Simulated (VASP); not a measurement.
Crystal: ZrRu.

```
Zr Ru
1.0
     3.25000    0.00000    0.00000
     0.00000    3.25000    0.00000
     0.00000    0.00000    3.25000
Zr Ru
1 1
Direct
  0.50000 0.50000 0.50000
  0.00000 0.00000 0.00000
```

Base run:

```yaml
Program: VASP 6.6.1
Functional: r2SCAN
Potentials_or_basis: VASP PAW PBE potentials, release 64 (Zr_sv, Ru_pv)
Cutoff: 520 eV
k_mesh: 13 × 13 × 13
Occupations: fermi-dirac, width 0.08 eV
Spin: no spin polarisation
```

Its results: band gap on the k mesh none (metal or under the smearing width); pressure 2.0 GPa.

The run is repeated on the same cell with these changes: functional from r2SCAN to PBE. What comes out?

Band gap on the k mesh none (metal or under the smearing width); pressure 3.5 GPa.

Caveats: the PAW data sets were made with another functional, which shifts forces and pressure a little (some runs).

Wall-clock times with 2 atoms in the input: PBE single point, 23 s; r2SCAN single point, 93 s. They ran on one MPI rank of AMD EPYC 9R14 (Zen 4). The times give a sense of scale, and aren't a controlled comparison. The hosts were shared with other jobs.
